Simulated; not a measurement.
# NiO2 (C2/m): bands and what follows from them, part 3 of 3

What do the bands of NiO2 (C2/m) imply? The runs give effective masses and transport coefficients.

DFT PBE+U (U_eff = 4.2 eV on Ni 3d), scalar-relativistic, plane waves, PAW.

## (6) States of the whole zone by energy, transport at constant relaxation time

input.yaml

```yaml
crystal:
  lattice:
    - [2.4305314204, -1.4036386086, -0.0009409567]
    - [2.4305314204, 1.4036386086, -0.0009409567]
    - [-1.6043401089, 0.0, 4.5503062301]
  atoms:
    - { symbol: Ni, position: [0.0, 0.0, 0.0], spin: 0.05 }
    - { symbol: O, position: [0.7356870225, 0.7356870225, 0.2093168892] }
    - { symbol: O, position: [0.2643129775, 0.2643129775, 0.7906831108] }
basis:
  ecutwfc: 420
  ecutrho_ratio: 4
kpoints:
  mp_grid: { grid: [10, 10, 6] }
hamiltonian:
  xc: pbe
  hubbard: { sites: [{ species: Ni, l: d, u_eff: 4.2 }] }
scf:
  occupations: { method: gaussian, width: 0.05 }
  lower_state_search: "off"
output:
  forces: true
  stress: true
  eigenvalues: true
  populations: true
  hubbard: { sites: [{ species: Ni, l: d }] }
  states_by_energy: { minimum_broadening: 0.05 }
magnetization:
  spin_polarized: true
checkpoint:
  read: start.run
  write: ck
  compress: false
  write_wavefunctions: false
  write_every: 100000
```

It reads its starting density from start.run, saved by an earlier run on this cell.

Started as:

```console
dft run input.yaml --threads 4 --pin off --max-ram 9216MiB --backend cpu --events-out ev --progress --plain --runs-dir out
```

The program printed:

```text
Warning: RAYON_NUM_THREADS=4 ignored (pool sized by the plan → 4); use --threads N
Ni: projections on atomic orbitals take those of the free atom [Ne] 3s2 3p6 3d8 4s2, of charge +0.00 (hamiltonian.pseudopotentials.projection_atoms); the dataset's partial waves leave at most 1.6e-6 of an orbital's norm unspanned inside its sphere
O: projections on atomic orbitals take those of the free atom [He] 2s2 2p4, of charge +0.00 (hamiltonian.pseudopotentials.projection_atoms); the dataset's partial waves leave at most 1.9e-8 of an orbital's norm unspanned inside its sphere
Engine: dft, aarch64-unknown-linux-gnu
Pseudopotentials: kind: paw
Pseudopotential: Ni, paw, valence charge 18, recommended cutoff 420 eV (normal), Ni.paw
Pseudopotential: O, paw, valence charge 6, recommended cutoff 420 eV (normal), O.paw
Functional definition: PBE
  parameter kappa = 0.804
  parameter beta = 0.06672455060314922
  exchange = pbe_x(kappa = kappa, mu = beta*pi^2/3)
  correlation = pbe_c(beta = beta)
Crystal: 3 atoms, lattice volume = 31.043 Å³
Basis set: ecut = 420 eV, 613 PW (Γ), exchange–correlation on 40×40×72 points (8 copies of the dense FFT grid, shifted against one another)
Bands: 20, of which v1, the nominal top of the filled ones, is band 15 counted from 1 (14 counted from 0)
Symmetry: 4 space group operations
Space group: C2/m (ITA 12), of the structure as read, at distance tolerance 3.1e-5 Å
Magnetic group: BNS 12.58 (UNI 65), of the structure as read, at distance tolerance 3.1e-5 Å
k-points: 172 of 600
Non-local potential: Ni, projectors of the file, l = 0: 3, l = 1: 2, l = 2: 3, l = 3: 1
Non-local potential: O, projectors of the file, l = 0: 2, l = 1: 2, l = 2: 1
PAW form: soft (Blöchl's): semilocal exchange-correlation on the pseudo side does not see the compensation charge
PAW one-centre angular grid: Ni, 590 points (default); XC on 64 Gauss nodes
PAW one-centre angular grid: O, 110 points (default); XC on 64 Gauss nodes
Initial density: read from a saved state, or passed on in memory by an earlier SCF of this step, an earlier step, the calling program or the single point that the run made first
Starting moments: Σ|m| = 0.05 μB on 1 of 3 sites; this step starts from the density that it was given
Initial wavefunctions: pseudopotential atomic-orbital guess
Functional: x = pbe(κ = 0.804, μ = 0.2195149727645171), c = pbe(β = 0.06672455060314922)
iter 1 solved again at ethr=6.76e-8 eV; its pass at ethr=3.10e-3 eV (dr2=2.03e-5 eV) is discarded
SCF iter   1: F=—  HF=-6969.533912 eV  |F-HF|=—  |Δ(HF+E_count)|=         —  Δρ=9.62e-7 (↑9.23e-7 ↓9.62e-7)  dr2=8.32e-10  dr2_m=3.26e-13  M=0.000 μB ∫|m|=0.000 μB  β_m=0.30  ethr=6.76e-8  ⟨swp⟩=4.0  Hψ=50960  notcnv=0
eigensolver tolerance schedule: the retry pair's looser diagonalisation over-reported the residual by 24362.67 of it (diagonalisation noise at 1.13 of the residual, at the tolerance the schedule requests for it); recorded, not acted on — ethr = c·dr2/N_el stays at c = 1.0e-1
preconditioner: auto → none  [insulator: Δε(μ)=1.344 eV  Ē_g=14.856 eV  σ=0.050 eV  W_gap=1.00  n_scr=8 (ndim 8)  ℏωp=31.3 eV  f_vac=0.193  D(μ)=0.00/eV (n_scr^D=0)  ε∞_Penn≈5.4]
SCF iter   2: F=-6969.533912 eV  HF=-6969.533912 eV  |F-HF|=1.20e-9  |Δ(HF+E_count)|=   5.90e-8  Δρ=1.25e-6 (↑1.25e-6 ↓1.20e-6)  dr2=1.35e-9  dr2_m=2.94e-13  M=0.000 μB ∫|m|=0.000 μB  ethr=2.77e-12  ⟨swp⟩=6.6  Hψ=28922  notcnv=0
WARN: the starting moments were not kept: the SCF closed with an absolute magnetisation of 2.9e-6 μB, where they sum to 0.05 μB in size (1 site). That is at most 0.1 of that sum. Measured as dr2_m measures the in/out step, that magnetisation stands 7.6e-12 eV from none, at or under the dr2_threshold of 1.0e-7 eV: it is no larger than a step whose dr2_m would equal this threshold. The system may hold no moment; this SCF shows only that its start led to no more than that. This SCF took its magnetisation from a saved state (the deck's checkpoint.read, a session's seed or a resume), or from the single point or search that the run made first, and not from the starting moments. Where the run's atoms have moved since that state, how it is taken is a key of its own (checkpoint.density_extrapolation: follow_atoms, where typed, takes the whole of its magnetisation to them with its atoms, but for some exceptions; the density_extrapolation keyword of a session's seed is the same key). To be rid of a resumed run's state, run its deck in a fresh run directory. To be rid of the state of a single point that the run made first, give starting moments in the input or, where a deck that gives them still makes one, type scf.lower_state_search: off. To try another start, run it without that state.
SCF 1 converged in 2 iterations: F = -6969.533912 eV  dr2 = 1.35e-9
NSCF: frozen V_eff on 8 k-points
SCF converged after 2 iterations
Magnetization: 0.0000 μB (15.0000 up, 15.0000 down)
Absolute magnetization: 0.0000 μB (∫|ρ↑−ρ↓|, with the PAW one-centre terms)
Spin contamination: 0.0000 ħ² per cell (⟨S²⟩ above its minimum at these occupations)
Per-site moments (μB) at R_I (Å): [(1.3885211814335316e-6, 0.7752832719302445), (-6.518740830827511e-7, 0.7752832719302445), (-6.518740830631226e-7, 0.7752832719302445)]
Free energy (F): -6969.533912 eV
Harris-Foulkes:  -6969.533912 eV  (|F-HF|=1.20e-9)
Internal energy: -6969.533912 eV  (E = F + TS)
E sigma→0 (E₀):  -6969.533912 eV
Fermi energy:    7.614150 eV
--- Per-component energies (eV) ---
  E_band       = -508.394093
  E_kinetic    = 623.650508
  E_local      = -5959.239730  (includes V_loc(G=0)·N_el)
  E_nonlocal   = 723.349216
  E_hartree    = 2494.788832
  E_xc         = -230.872949
  E_vxc        = -295.675124  (∫ρ·V_xc dr)
  E_hubbard    = 2.165949  (on-site DFT+U / exact-exchange correction)
  E_vhub       = -12.856995  (the Hubbard potential's part of the band-sum identity)
  E_paw        = -1935.107069  (= ΣΔE_a)
  E_vpaw       = -577.206191  (= ΣTr[D̂ρ^β])
  E_aug_tail   = 0.004795  (compensation charges beyond the density's cutoff)
  E_ewald      = -2688.273464
  E_smearing   = -0.000000  (= −TS)
  E_closure    = -0.000000  (closes the sum)
  Σ components = -6969.533912   (vs F -6969.533912, Δ=0.00e0)
--- Forces (eV/Å), atoms counted from 1 ---
  atom   1  Ni     0.00000000     0.00000000     0.00000000
  atom   2  O      0.00904506     0.00000000    -0.00641606
  atom   3  O     -0.00904506    -0.00000000     0.00641606
  max |Σ_I F_I| component: 8.67e-19 eV/Å
--- Stress (GPa, compression-positive) ---
        2.241433      -0.000000       0.073297
       -0.000000       2.260159       0.000000
        0.073297       0.000000       2.340065
  P = ⅓ Tr σ = 2.2806 GPa (22.806 kbar)
--- Band table (eV; the first three rows and the last of 344) ---
  k-point 0 ↑: bands = ["-96.5558", "-56.9980", "-56.9969", "-56.7106", "-12.1398", "-9.7167", "0.8516", "1.6623", "1.6645", "3.7717", "3.7750", "5.9392", "6.3683", "6.3709", "6.7636", "9.5667", "9.5690", "15.1519", "18.5180", "22.6482"]
  k-point 1 ↑: bands = ["-96.5558", "-56.9980", "-56.9969", "-56.7106", "-12.1091", "-9.7723", "0.9912", "1.6645", "1.6666", "3.7741", "3.7773", "5.8415", "6.3543", "6.3576", "6.6330", "9.5737", "9.5769", "15.4928", "18.4489", "22.4774"]
  k-point 2 ↑: bands = ["-96.5558", "-56.9980", "-56.9969", "-56.7106", "-12.0435", "-9.8864", "1.2985", "1.6693", "1.6709", "3.7789", "3.7822", "5.5566", "6.3252", "6.3301", "6.4462", "9.5882", "9.5930", "16.3435", "18.1201", "22.1398"]
  k-point 171 ↓: bands = ["-96.5514", "-57.0459", "-57.0098", "-56.7035", "-10.2213", "-10.2180", "0.3316", "2.4719", "2.7380", "2.9381", "3.9931", "4.4517", "4.7847", "5.4100", "5.4407", "8.7731", "9.4298", "20.3474", "20.7886", "21.7497"]
Occupation matrices written to <dir>
--- Löwdin populations: 3 sites ---
  site symbol       q [e]    m [muB]
     0     Ni     16.7573     0.0000
     1      O      6.5648    -0.0000
     2      O      6.5648    -0.0000
  spilling = 0.003769 (of n_electrons = 30.000000)
--- Occupation matrices: 1 shell (run DFT+U table (all-electron-ortho-atomic); ε = 6.45e-3) ---
  Ni0 d_3D: site group C2h (2/m)
  Ni0 d_3D up     Tr n = 4.0926  λ = 0.558 0.558 0.991 0.993 0.993  [2× xz 0.30 Ag(0.50) | 3× z2 0.33 Ag(0.67)]
  Ni0 d_3D dn     Tr n = 4.0926  λ = 0.558 0.558 0.991 0.993 0.993  [2× xz 0.30 Ag(0.50) | 3× z2 0.33 Ag(0.67)]
  Tr n, λ and their labels are of the run-group-symmetrised matrices; stabiliser: 8 of 8 elements of G0×{1,Θ} (closed), max defect 1.5e-6 at τ = 1.4e-3
```

Wall time 13 min (4 threads of Arm Neoverse V2, shared host); peak memory 1.2 GiB.

Result: volume 10.348 Å³/atom, pressure 2.28 GPa, gap on the mesh 1.34 eV, no moment left.

A script then sums the file of states by energy over Fermi windows, for rigid-band transport at a constant relaxation time τ. Negative carriers are holes, and the chemical potential counts from the run's Fermi level:

```
T (K)  electrons added (10¹⁹ cm⁻³)  chemical potential (eV)  σ/τ xx (10²⁰/Ω m s)  Seebeck xx (μV/K)  Seebeck zz (μV/K)  Lorenz xx (10⁻⁸ V²/K²)
  600                            1                    0.457              0.00286               -543               -541                    1.76
  600                           -1                   -0.397              0.00104                633                621                    1.53
  600                           10                    0.579               0.0284               -347               -345                    1.77
  600                          -10                   -0.517               0.0104                435                423                    1.54
  600                          100                    0.726                0.262               -166               -164                    1.88
  600                         -100                   -0.647                0.102                238                224                    1.63
  900                            1                    0.299               0.0024               -602               -599                    1.78
  900                           -1                   -0.223             0.000983                670                644                    2.57
  900                           10                    0.479               0.0238               -406               -402                    1.61
  900                          -10                   -0.402              0.00978                477                451                    1.57
  900                          100                    0.676                0.222               -217               -213                    1.66
  900                         -100                   -0.590               0.0966                280                252                    1.61
```

## (7) Outcome

What follows sums up all 3 parts.

```
                          quantity                                                   value
   mass at the valence edge, x y z                                          2.18 3.57 7.93
mass at the conduction edge, x y z                                          0.61 1.06 1.26
             largest S²σ/τ along x  at 900 K with 100 × 10¹⁹ cm⁻³ electrons, S = -217 μV/K
```

What this shows: Electrons are lighter than the top holes: the harmonic means over x, y and z are 0.88 and 3.47. Among the cases computed, S²σ/τ along x is largest at 900 K for electron doping of 100 × 10¹⁹ cm⁻³. That is the edge of the range tried, not a located peak. The gap is the Kohn–Sham one, unshifted (where it is too small, thermally excited carriers are overstated). A run loses the moments it was seeded with; other starts can end magnetic. No dispersion term is included, so distances between weakly bound layers or units are the least certain numbers.
